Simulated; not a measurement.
# ZnBr2: what symmetry allows forces and stress to be

```xyz
3
Lattice="3.2928 -2.2661 0.0316 3.2928 2.2661 0.0316 -1.2230 0.0000 7.2731" Properties=species:S:1:pos:R:3 pbc="T T T"
Zn    0.0000    0.0000    0.0000
Br    0.7663    0.0000    5.7419
Br    4.5962    0.0000    1.5944
```

The calculation used DFT PBEsol, scalar-relativistic, plane waves, PAW.

Cutoff 420 eV; k points 6×6×4 on the computed 3-atom cell (Γ-centred); Gaussian smearing, width 0.02 eV; no spin polarisation.

This distorted cell has space group C2/m, with 4 operations.

Without a calculation: in which directions can each atom feel a force?

A force must be left unchanged by every operation that keeps its atom in place, so it lies in the space that those operations leave fixed. Atoms that the group maps onto each other feel forces of one size.
```csv
atom,site symmetry,operations at the site,equivalent to atom,allowed force (Cartesian)
Zn1,2/m,4,1,none
Br2,m,2,2,"in the plane normal to (0.00, 1.00, 0.00)"
Br3,m,2,2,"in the plane normal to (0.00, 1.00, 0.00)"
```

That leaves 2 independent force components of 9. A relaxation in this cell that keeps the symmetry moves the atoms in these directions alone.

And the stress tensor?

It must be invariant under the point group, which leaves 4 independent components: yz, xy vanish.

Do the computed values obey this?

Yes. Forces (eV/Å):
```
Zn1  0.000  0.000  0.000
Br2 -0.458  0.000  0.932
Br3  0.458  0.000 -0.932
```

Stress (GPa, compression positive, xx yy zz yz xz xy): -6.05 -4.44 -4.35 0.00 2.03 0.00. The program imposes the same operations on density, forces and stress, so this confirms the analysis and is no independent test of the calculation.

The cell holds layers, and where no dispersion correction was added their binding is poorly described.

Cost: the PBEsol single point behind this (3 atoms in its input) took 8.8 s on one thread (processor not recorded). Command: `dft run input.yaml --threads 1 --pin off --max-ram 1331MiB --backend cpu --events-out ev --progress --plain --runs-dir out`. The program was a development build.
